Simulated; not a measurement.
# CuO (Tenorite) (C2/c): further runs

The runs below take CuO (Tenorite) through band structure, single point, equation of state, with PBE.

Program: an electronic-structure code. These are calculated values, not measurements. Logs are shortened: lines on timing, memory, paths and dates and some standing lists are left out, and cuts for length are marked.

## (1) Starting point

It takes space group C2/c (No. 15, monoclinic). The conventional cell has a = 4.684 Å, b = 3.423 Å, c = 5.129 Å, α = 90.00°, β = 99.54°, γ = 90.00°. Cu (site symmetry -1) has 4 O at 1.95 to 1.96 Å as nearest neighbours. O (site symmetry 2) has 4 Cu at 1.95 to 1.96 Å as nearest neighbours.

## (2) Band structure, PBE

Contents of input.yaml:

```yaml
crystal:
  lattice:
    - [2.34185, -1.7113, 0.0]
    - [2.34185, 1.7113, 0.0]
    - [-0.8500274268, 0.0, 5.0578693947]
  atoms:
    - { symbol: Cu, position: [0.5, 0.0, 0.5] }
    - { symbol: Cu, position: [0.0, 0.5, 0.0] }
    - { symbol: O, position: [0.4184, 0.5816, 0.75] }
    - { symbol: O, position: [0.5816, 0.4184, 0.25] }
hamiltonian:
  xc: pbe
  pseudopotentials: { kind: paw }
kpoints:
  mp_grid: { grid: [10, 10, 5] }
  band_path:
    path:
      - [[0.0, 0.0, 0.0], [-0.5, -0.5, 0.0], [-0.5247847702, -0.5247847702, 0.3275098836], [-0.5, -0.5, 0.5], [-0.6335075857, -0.3664924143, 0.5]]
      - [[-0.3664924143, 0.3664924143, 0.5], [0.0, 0.0, 0.5], [-0.4752152298, -0.4752152298, 0.6724901164]]
      - [[-0.5, -0.5, 0.0], [-0.612731633, -0.387268367, 0.0]]
      - [[-0.387268367, 0.387268367, 0.0], [0.0, 0.0, 0.0], [-0.5, 0.0, 0.0]]
      - [[-0.5, 0.0, 0.5], [0.0, 0.0, 0.0]]
    npoints: 14
scf:
  occupations: { method: fermi_dirac, width: 0.05 }
  n_extra_bands: 10
output:
  forces: true
  stress: true
  eigenvalues: true
  fatbands: false
  write_density: true
  write_potential: true
  elf: true
  volumetric_format: npy
```

Potentials or basis: built-in PAW.

Started as:

```sh
$ dft run input.yaml --threads 2 --pin off --max-ram 5632MiB --backend cpu --events-out ev --progress --plain --runs-dir out
```

The log of the run:

```text
Warning: RAYON_NUM_THREADS=2 ignored (pool sized by the plan → 2); use --threads N
scf.n_extra_bands = 10 over 25 filled bands (N_el = 50.0): the run solves 35 bands
Engine: dft, aarch64-unknown-linux-gnu
Pseudopotentials: kind: paw
Pseudopotential: Cu, paw, valence charge 19, recommended cutoff 420 eV (normal), Cu.paw
Pseudopotential: O, paw, valence charge 6, recommended cutoff 420 eV (normal), O.paw
Functional definition: PBE
  parameter kappa = 0.804
  parameter beta = 0.06672455060314922
  exchange = pbe_x(kappa = kappa, mu = beta*pi^2/3)
  correlation = pbe_c(beta = beta)
Crystal: 4 atoms, lattice volume = 40.540 Å³
Basis set: ecut = 420 eV, 787 PW (Γ), exchange–correlation on 40×40×72 points (8 copies of the dense FFT grid, shifted against one another)
Bands: 35, of which v1, the nominal top of the filled ones, is band 25 counted from 1 (24 counted from 0)
Symmetry: 4 space group operations
Space group: C2/c (ITA 15), of the structure as read, at distance tolerance 3.4e-5 Å
k-points: 141 of 500
Non-local potential: Cu, projectors of the file, l = 0: 3, l = 1: 2, l = 2: 3, l = 3: 1
Non-local potential: O, projectors of the file, l = 0: 2, l = 1: 2, l = 2: 1
PAW form: soft (Blöchl's): semilocal exchange-correlation on the pseudo side does not see the compensation charge
PAW one-centre angular grid: Cu, 590 points (default); XC on 64 Gauss nodes
PAW one-centre angular grid: O, 110 points (default); XC on 64 Gauss nodes
Initial density: superposition of atomic densities (neutral atoms: chi_scale 0, normalization atom), corrected by the library's trained network
Initial wavefunctions: pseudopotential atomic-orbital guess
Functional: x = pbe(κ = 0.804, μ = 0.2195149727645171), c = pbe(β = 0.06672455060314922)
SCF iter   1: F=—  HF=-14382.360488 eV  |F-HF|=—  |Δ(HF+E_count)|=         —  Δρ=4.90e-3  dr2=2.38e-3  ethr=1.77e-3  ⟨swp⟩=5.5  Hψ=18492  notcnv=0  defer=111
preconditioner: auto → Kerker (q_TF=auto, 2.825 Å⁻¹)  [metal: Δε(μ)=0.011 eV  Ē_g=15.760 eV  σ=0.050 eV  W_gap=0.06  n_scr=20 (ndim 8)  ℏωp=34.0 eV  f_vac=0.000  D(μ)=2.37/eV (n_scr^D=26)]
SCF iter   2: F=—  HF=-14382.359961 eV  |F-HF|=—  |Δ(HF+E_count)|=   5.27e-4  Δρ=2.41e-3  dr2=7.17e-4  ethr=4.77e-6  ⟨swp⟩=2.0  Hψ=8441  notcnv=0  defer=299
SCF iter   3: F=—  HF=-14382.359817 eV  |F-HF|=—  |Δ(HF+E_count)|=   1.44e-4  Δρ=3.78e-4  dr2=4.51e-5  ethr=1.43e-6  ⟨swp⟩=2.4  Hψ=6557  notcnv=0  defer=299
SCF iter   4: F=—  HF=-14382.359834 eV  |F-HF|=—  |Δ(HF+E_count)|=   1.78e-5  Δρ=1.29e-4  dr2=5.75e-6  ethr=9.02e-8  ⟨swp⟩=2.0  Hψ=6903  notcnv=0  defer=299
SCF iter   5: F=—  HF=-14382.359835 eV  |F-HF|=—  |Δ(HF+E_count)|=   9.85e-7  Δρ=6.01e-5  dr2=8.74e-7  ethr=1.15e-8  ⟨swp⟩=2.7  Hψ=7481  notcnv=0  defer=299
SCF iter   6: F=—  HF=-14382.359835 eV  |F-HF|=—  |Δ(HF+E_count)|=   4.44e-8  Δρ=3.06e-5  dr2=2.60e-7  ethr=1.75e-9  ⟨swp⟩=2.0  Hψ=7736  notcnv=0  defer=299
SCF iter   7: F=-14382.359835 eV  HF=-14382.359835 eV  |F-HF|=5.33e-9  |Δ(HF+E_count)|=   5.05e-8  Δρ=7.09e-6  dr2=1.91e-8  ethr=2.00e-10  ⟨swp⟩=10.6  Hψ=31756  notcnv=0
SCF 1 converged in 7 iterations: F = -14382.359835 eV  dr2 = 1.91e-8
NSCF: frozen V_eff on 145 k-points
SCF converged after 7 iterations
Free energy (F): -14382.359835 eV
Harris-Foulkes:  -14382.359835 eV  (|F-HF|=5.33e-9)
Internal energy: -14382.340540 eV  (E = F + TS)
E sigma→0 (E₀):  -14382.350188 eV
Entropy (-TS):   -0.019295 eV (-4.824 meV/atom)
Fermi energy:    12.255381 eV
--- Per-component energies (eV) ---
  E_band       = -854.276929
  E_kinetic    = 943.177474
  E_local      = -9663.217153  (includes V_loc(G=0)·N_el)
  E_nonlocal   = 879.150747
  E_hartree    = 4186.595809
  E_xc         = -323.941367
  E_vxc        = -415.863610  (∫ρ·V_xc dr)
  E_paw        = -3639.783687  (= ΣΔE_a)
  E_vpaw       = -970.709775  (= ΣTr[D̂ρ^β])
  E_aug_tail   = 0.005569  (compensation charges beyond the density's cutoff)
  E_ewald      = -6764.327933
  E_smearing   = -0.019295  (= −TS)
  E_closure    = -0.000000  (closes the sum)
  Σ components = -14382.359835   (vs F -14382.359835, Δ=0.00e0)
--- Forces (eV/Å), atoms counted from 1 ---
  atom   1  Cu     0.00000000     0.00000000     0.00000000
  atom   2  Cu    -0.00000000     0.00000000     0.00000000
  atom   3  O     -0.00000000    -0.26273200    -0.00000000
  atom   4  O      0.00000000     0.26273200     0.00000000
  max |Σ_I F_I| component: 1.26e-29 eV/Å
--- Stress (GPa, compression-positive) ---
        5.442963      -0.000000      -1.152807
       -0.000000       6.952742       0.000000
       -1.152812       0.000000       4.774217
  P = ⅓ Tr σ = 5.7233 GPa (57.233 kbar)
--- Band table (eV; the first three rows and the last of 141) ---
  k-point 0: bands = ["-100.3357", "-100.3351", "-57.8706", "-57.8704", "-57.8383", "-57.8297", "-57.4246", "-57.4241", "-7.7309", "-6.3940", "4.0449", "6.6593", "7.0576", "8.9310", "9.1091", "9.1159", "9.1786", "9.2716", "9.5465", "9.6345", "9.8680", "10.0356", "10.0954", "10.5903", "12.4592", "13.1961", "13.9435", "18.2483", "20.3783", "25.5745", "27.9411", "28.5932", "28.9492", "29.1983", "30.2638"]
  k-point 1: bands = ["-100.3356", "-100.3352", "-57.8705", "-57.8704", "-57.8375", "-57.8306", "-57.4246", "-57.4242", "-7.6231", "-6.5476", "4.4253", "6.7405", "7.0876", "8.3186", "8.5873", "8.6480", "9.2920", "9.4773", "9.7337", "9.7490", "9.9674", "10.1559", "10.3380", "10.4857", "12.4278", "13.0406", "14.4766", "17.6939", "21.2136", "25.6161", "27.3587", "27.4801", "29.0592", "29.4883", "30.6873"]
  k-point 2: bands = ["-100.3355", "-100.3353", "-57.8704", "-57.8704", "-57.8354", "-57.8327", "-57.4245", "-57.4243", "-7.3248", "-6.9176", "5.4524", "6.8419", "6.9465", "7.1370", "8.2109", "8.2704", "9.4503", "9.5433", "9.8127", "9.8807", "9.9389", "10.1522", "10.6088", "10.7210", "12.3987", "12.6704", "15.5813", "16.7069", "22.9213", "24.8663", "26.3713", "26.7968", "29.2794", "29.5761", "30.5888"]
  k-point 140: bands = ["-100.3341", "-100.3340", "-57.8838", "-57.8825", "-57.8345", "-57.8327", "-57.4332", "-57.4323", "-6.3266", "-6.2157", "5.3737", "5.8839", "6.5764", "6.6608", "7.0375", "7.4268", "9.4062", "9.6974", "9.9880", "10.0079", "10.5136", "10.5241", "10.9108", "11.0051", "11.5654", "12.2136", "16.8652", "18.0356", "20.8825", "21.5767", "24.9804", "25.0889", "27.9084", "28.0716", "28.3497"]
```

It took 8.2 s on 2 threads of Arm Neoverse V1, shared host; peak memory 0.44 GiB.

Results:

```
Free energy            : -14382.3598 eV
Pressure               : 5.7 GPa
Largest force          : 0.263 eV/Å
Band gap on the k mesh : none (metal or under the smearing width)
```

Forces on the atoms (eV/Å):
```
Cu   0.000  0.000  0.000
Cu   0.000  0.000  0.000
O    0.000 -0.263  0.000
O    0.000  0.263  0.000
```

Stress tensor (GPa, compression positive):
```
 5.44  0.00 -1.15
 0.00  6.95  0.00
-1.15  0.00  4.77
```

Levels at the corners of the path, in eV from the Fermi level:
```
point  band 22  band 23  band 24  band 25  band 26  band 27  band 28  band 29
    Γ    -2.22    -2.16    -1.67     0.20     0.94     1.69     5.99     8.12
    Y    -2.12    -1.66    -1.22    -0.66     1.07     3.30     7.06     8.46
    F    -1.84    -1.34    -1.33    -0.66     0.18     4.21     6.12     8.67
    L    -1.66    -1.31    -1.31    -0.42    -0.42     5.18     5.18     8.98
    I    -1.81    -1.50    -1.50    -0.29    -0.29     5.81     5.81     9.07
   I1    -1.81    -1.50    -1.50    -0.29    -0.29     5.81     5.81     9.07
    Z    -2.23    -1.53    -1.53     0.24     0.24     3.90     3.90    11.65
   F1    -1.84    -1.34    -1.33    -0.66     0.18     4.21     6.12     8.67
    Y    -2.12    -1.66    -1.22    -0.66     1.07     3.30     7.06     8.46
   X1    -2.01    -1.40    -1.33    -1.31     0.89     4.83     7.15     7.66
    X    -2.01    -1.40    -1.33    -1.31     0.89     4.83     7.15     7.66
    Γ    -2.22    -2.16    -1.67     0.20     0.94     1.69     5.99     8.12
    N    -1.60    -1.52    -1.41     0.00     0.25     4.82     6.27     6.92
    M    -2.15    -1.73    -1.60    -0.09     0.74     5.07     6.51     8.02
    Γ    -2.22    -2.16    -1.67     0.20     0.94     1.69     5.99     8.12
```

Caveat: the pressure holds a Pulay correction of +0.7 GPa for the finite cutoff; the run has no spin polarisation; semilocal functionals often make such compounds metallic where correlation or magnetic order opens a gap, which also shifts bond lengths. With open d or f shells a metallic result of PBE can be an artefact of self-interaction; +U or a hybrid may open a gap.

## (3) Single point, PBE, 9.53 Å³/atom (volume scaled by 0.94)

Contents of input.yaml:

```yaml
crystal:
  lattice:
    - [2.2940437287, -1.6763657078, 0.0]
    - [2.2940437287, 1.6763657078, 0.0]
    - [-0.8326750593, 0.0, 4.9546185987]
  atoms:
    - { symbol: Cu, position: [0.5, 0.0, 0.5] }
    - { symbol: Cu, position: [0.0, 0.5, 0.0] }
    - { symbol: O, position: [0.4184, 0.5816, 0.75] }
    - { symbol: O, position: [0.5816, 0.4184, 0.25] }
hamiltonian:
  xc: pbe
  pseudopotentials: { kind: paw }
kpoints:
  mp_grid: { grid: [10, 10, 5] }
scf:
  occupations: { method: fermi_dirac, width: 0.05 }
output:
  forces: true
  stress: true
  eigenvalues: true
```

Potentials or basis: built-in PAW.

Started as:

```sh
$ dft run input.yaml --threads 2 --pin off --max-ram 5632MiB --backend cpu --events-out ev --progress --plain --runs-dir out
```

Run time: 4 s. Hardware: 2 threads of Arm Neoverse V1, shared host; peak memory 0.39 GiB.

It converged, with:

| Property | Result |
| --- | --- |
| Free energy | -14382.1769 eV |
| Pressure | 19.1 GPa |
| Largest force | 0.050 eV/Å |
| Band gap on the k mesh | none (metal or under the smearing width) |

Caveat: the pressure holds a Pulay correction of +0.8 GPa for the finite cutoff; the run has no spin polarisation; semilocal functionals often make such compounds metallic where correlation or magnetic order opens a gap, which also shifts bond lengths.

## (4) Single point, PBE, 9.73 Å³/atom (volume scaled by 0.96)

input.yaml: that of step 3 with these lines changed.

```diff
@@ -2,5 +2,5 @@
   lattice:
-    - [2.2940437287, -1.6763657078, 0.0]
-    - [2.2940437287, 1.6763657078, 0.0]
-    - [-0.8326750593, 0.0, 4.9546185987]
+    - [2.3101994985, -1.6881714891, 0.0]
+    - [2.3101994985, 1.6881714891, 0.0]
+    - [-0.8385391614, 0.0, 4.9895114286]
   atoms:
```

Started as:

```sh
$ dft run input.yaml --threads 2 --pin off --max-ram 5632MiB --backend cpu --events-out ev --progress --plain --runs-dir out
```

It took 3.6 s on 2 threads of Arm Neoverse V1, shared host; peak memory 0.4 GiB.

The run converged. Its results:

```
Free energy            : -14382.2609 eV
Pressure               : 14.1 GPa
Largest force          : 0.127 eV/Å
Band gap on the k mesh : none (metal or under the smearing width)
```

Caveat: the pressure holds a Pulay correction of +0.7 GPa for the finite cutoff; the run has no spin polarisation; semilocal functionals often make such compounds metallic where correlation or magnetic order opens a gap, which also shifts bond lengths.

## (5) Single point, PBE, 9.93 Å³/atom (volume scaled by 0.98)

input.yaml: that of step 4 with these lines changed.

```diff
@@ -2,5 +2,5 @@
   lattice:
-    - [2.3101994985, -1.6881714891, 0.0]
-    - [2.3101994985, 1.6881714891, 0.0]
-    - [-0.8385391614, 0.0, 4.9895114286]
+    - [2.3261324123, -1.699814419, 0.0]
+    - [2.3261324123, 1.699814419, 0.0]
+    - [-0.8443223728, 0.0, 5.0239229397]
   atoms:
```

Started as:

```sh
$ dft run input.yaml --threads 2 --pin off --max-ram 5632MiB --backend cpu --events-out ev --progress --plain --runs-dir out
```

It took 4.5 s on 2 threads of Arm Neoverse V1, shared host; peak memory 0.4 GiB.

It converged, with:

```yaml
Free_energy: -14382.3210 eV
Pressure: 9.7 GPa
Largest_force: 0.198 eV/Å
Band_gap_on_the_k_mesh: none (metal or under the smearing width)
```

Caveat: the pressure holds a Pulay correction of +0.7 GPa for the finite cutoff; the run has no spin polarisation; semilocal functionals often make such compounds metallic where correlation or magnetic order opens a gap, which also shifts bond lengths.

## (6) Single point, PBE, 10.13 Å³/atom

input.yaml: that of step 5 with these lines changed.

```diff
@@ -2,5 +2,5 @@
   lattice:
-    - [2.3261324123, -1.699814419, 0.0]
-    - [2.3261324123, 1.699814419, 0.0]
-    - [-0.8443223728, 0.0, 5.0239229397]
+    - [2.34185, -1.7113, 0.0]
+    - [2.34185, 1.7113, 0.0]
+    - [-0.8500274268, 0.0, 5.0578693947]
   atoms:
```

Potentials or basis: built-in PAW.

Started as:

```sh
$ dft run input.yaml --threads 2 --pin off --max-ram 5632MiB --backend cpu --events-out ev --progress --plain --runs-dir out
```

Run time: 4.2 s. Hardware: 2 threads of Arm Neoverse V1, shared host; peak memory 0.4 GiB.

It converged, with:

- Free energy: -14382.3598 eV
- Pressure: 5.7 GPa
- Largest force: 0.263 eV/Å
- Band gap on the k mesh: none (metal or under the smearing width)

Caveat: the pressure holds a Pulay correction of +0.7 GPa for the finite cutoff; the run has no spin polarisation; semilocal functionals often make such compounds metallic where correlation or magnetic order opens a gap, which also shifts bond lengths.

## (7) Single point, PBE, 10.34 Å³/atom (volume scaled by 1.02)

input.yaml: that of step 6 with these lines changed.

```diff
@@ -2,5 +2,5 @@
   lattice:
-    - [2.34185, -1.7113, 0.0]
-    - [2.34185, 1.7113, 0.0]
-    - [-0.8500274268, 0.0, 5.0578693947]
+    - [2.3573593924, -1.7226334429, 0.0]
+    - [2.3573593924, 1.7226334429, 0.0]
+    - [-0.8556569116, 0.0, 5.0913661947]
   atoms:
```

Started as:

```sh
$ dft run input.yaml --threads 2 --pin off --max-ram 5632MiB --backend cpu --events-out ev --progress --plain --runs-dir out
```

Wall time 4.2 s (2 threads of Arm Neoverse V1, shared host); peak memory 0.4 GiB.

It converged, with:

* Free energy: -14382.3796 eV
* Pressure: 2.2 GPa
* Largest force: 0.322 eV/Å
* Band gap on the k mesh: none (metal or under the smearing width)

Caveat: the pressure holds a Pulay correction of +0.7 GPa for the finite cutoff; the run has no spin polarisation; semilocal functionals often make such compounds metallic where correlation or magnetic order opens a gap, which also shifts bond lengths.

## (8) Single point, PBE, 10.54 Å³/atom (volume scaled by 1.04)

input.yaml: that of step 7 with these lines changed.

```diff
@@ -2,5 +2,5 @@
   lattice:
-    - [2.3573593924, -1.7226334429, 0.0]
-    - [2.3573593924, 1.7226334429, 0.0]
-    - [-0.8556569116, 0.0, 5.0913661947]
+    - [2.3726673498, -1.7338196878, 0.0]
+    - [2.3726673498, 1.7338196878, 0.0]
+    - [-0.861213281, 0.0, 5.1244279405]
   atoms:
```

Started as:

```sh
$ dft run input.yaml --threads 2 --pin off --max-ram 5632MiB --backend cpu --events-out ev --progress --plain --runs-dir out
```

It took 4.1 s on 2 threads of Arm Neoverse V1, shared host; peak memory 0.4 GiB.

Results (log left out):

```
Free energy            : -14382.3823 eV
Pressure               : -1.0 GPa
Largest force          : 0.377 eV/Å
Band gap on the k mesh : none (metal or under the smearing width)
```

Caveat: the pressure holds a Pulay correction of +0.7 GPa for the finite cutoff; the run has no spin polarisation; semilocal functionals often make such compounds metallic where correlation or magnetic order opens a gap, which also shifts bond lengths.

## (9) Single point, PBE, 10.74 Å³/atom (volume scaled by 1.06)

input.yaml: that of step 8 with these lines changed.

```diff
@@ -2,5 +2,5 @@
   lattice:
-    - [2.3726673498, -1.7338196878, 0.0]
-    - [2.3726673498, 1.7338196878, 0.0]
-    - [-0.861213281, 0.0, 5.1244279405]
+    - [2.3877802882, -1.744863423, 0.0]
+    - [2.3877802882, 1.744863423, 0.0]
+    - [-0.8666988638, 0.0, 5.157068489]
   atoms:
```

Potentials or basis: built-in PAW.

Started as:

```sh
$ dft run input.yaml --threads 2 --pin off --max-ram 5632MiB --backend cpu --events-out ev --progress --plain --runs-dir out
```

Run time: 4.1 s. Hardware: 2 threads of Arm Neoverse V1, shared host; peak memory 0.41 GiB.

The run converged. Its results:

```yaml
Free_energy: -14382.3698 eV
Pressure: -3.9 GPa
Largest_force: 0.427 eV/Å
Band_gap_on_the_k_mesh: none (metal or under the smearing width)
```

Caveat: the pressure holds a Pulay correction of +0.7 GPa for the finite cutoff; the run has no spin polarisation; semilocal functionals often make such compounds metallic where correlation or magnetic order opens a gap, which also shifts bond lengths.

## (10) Equation of state, PBE

Potentials or basis: built-in PAW.

No new run: the results of the series are fitted here.

What came out:

```yaml
Equilibrium_volume: 10.47 Å³/atom
Bulk_modulus_at_fixed_shape_and_positions: 162 GPa
Pressure_derivative_of_the_bulk_modulus: 4.7
```

Energy against volume, from the lowest point:
```tsv
volume (Å³/atom)	energy (meV/atom)
9.527	51.35
9.730	30.35
9.932	15.33
10.135	5.63
10.338	0.68
10.540	0.00
10.743	3.14
```

Caveat: the cell was scaled at fixed shape and fractional positions, which overstates the stiffness of a crystal with free parameters, most of all of layers and chains; the run has no spin polarisation.
